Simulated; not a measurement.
The system is MnO2.

```
Mn O
1.0
     2.85496    0.00000    0.00000
    -1.42748    2.47246    0.00000
     0.00000    0.00000   10.22174
Mn O
2 4
Cartesian
  0.0000 0.0000 5.1109
  0.0000 0.0000 0.0000
  1.4275 0.8242 4.1588
  1.4275 0.8242 0.9521
  0.0000 1.6483 6.0630
  0.0000 1.6483 9.2697
```

Measurements of this composition are mostly on another form, of space group No. 136.

* Program: an electronic-structure code
* Task: relaxation of cell and atoms
* Functional: PBEsol
* Potentials or basis: built-in PAW
* Cutoff: 420 eV (not typed: the program's choice for these potentials)
* k mesh: 11 × 11 × 3
* Occupations: fermi-dirac, width 0.05 eV
* Spin: collinear spin, ferromagnetic start
* Starting moments: [4.0, 4.0, 0.0, 0.0, 0.0, 0.0] μB
* Hubbard terms: Mn d U = 8 eV

At the start: volume 12.03 Å³/atom.

Q: How do energy, volume and symmetry change on relaxing?

A: It ends after 24 steps and the volume is 14.09 Å³/atom (+17.2 %); space group P6_3/mmc (No. 194, to 0.05 Å); moment 6.00 μB per cell.

Step by step:
| step | energy change (eV) | largest force (eV/Å) | volume (Å³) |
| --- | --- | --- | --- |
| 1 | 0.0000 | 0.6748 | 72.15 |
| 2 | -0.1607 | 0.5452 | 76.06 |
| 3 | -0.2495 | 0.1171 | 77.85 |
| 4 | -0.2518 | 0.0181 | 78.15 |
| 5 | -0.2521 | 0.0014 | 78.08 |
| 6 | -0.2969 | 0.0017 | 78.08 |
| 7 | -0.2945 | 0.0092 | 79.58 |
| 8 | -0.2902 | 0.0058 | 80.57 |
| 9 | -0.2898 | 0.0001 | 80.64 |
| 10 | -0.3034 | 0.0003 | 80.64 |
| 11 | -0.3005 | 0.0021 | 81.48 |
| 12 | -0.2982 | 0.0016 | 82.01 |
| 13 | -0.3050 | 0.0013 | 82.01 |
| 14 | -0.3023 | 0.0013 | 82.72 |
| 15 | -0.3012 | 0.0006 | 82.96 |
| 16 | -0.3058 | 0.0003 | 82.96 |
| 17 | -0.3037 | 0.0004 | 83.49 |
| 18 | -0.3030 | 0.0002 | 83.67 |
| 19 | -0.3062 | 0.0000 | 83.67 |
| 20 | -0.3043 | 0.0007 | 84.16 |
| 21 | -0.3064 | 0.0007 | 84.16 |
| 22 | -0.3048 | 0.0009 | 84.56 |
| 23 | -0.3066 | 0.0008 | 84.56 |
| 24 | -0.3066 | 0.0008 | 84.56 |

Final structure:
```xyz
6
Lattice="2.9910 0.0000 0.0000 -1.4955 2.5903 0.0000 0.0000 0.0000 10.9140" Properties=species:S:1:pos:R:3 pbc="T T T"
Mn    0.0000    0.0000    5.4570
Mn    0.0000    0.0000    0.0000
O     1.4955    0.8634    4.5073
O     1.4955    0.8634    0.9497
O     0.0000    1.7269    6.4067
O     0.0000    1.7269    9.9643
```

Caveat: the magnetic or orbital state may not be the lowest; the volume moved by over 15 %; the plane-wave basis is chosen anew once the cell has moved, so the energies of steps on either side of that aren't comparable; the pressure holds a Pulay correction of +0.6 GPa for the finite cutoff; only a ferromagnetic start was run, and an antiferromagnetic order may lie lower in energy; the PAW data sets come from PBE, with cores solved anew for the run's functional, which leaves a small shift of forces and pressure.

Cost: the PBEsol+U cell relaxation behind this (6 atoms in its input) took 79 s of wall time on 2 threads of Intel Xeon 6975P-C (Granite Rapids), with a peak memory of 0.6 GiB. Command: `dft run input.yaml --threads 2 --pin off --max-ram 5632MiB --backend cpu --events-out ev --progress --plain --runs-dir out`. The host was shared, so the time is rough. The program was a development build.
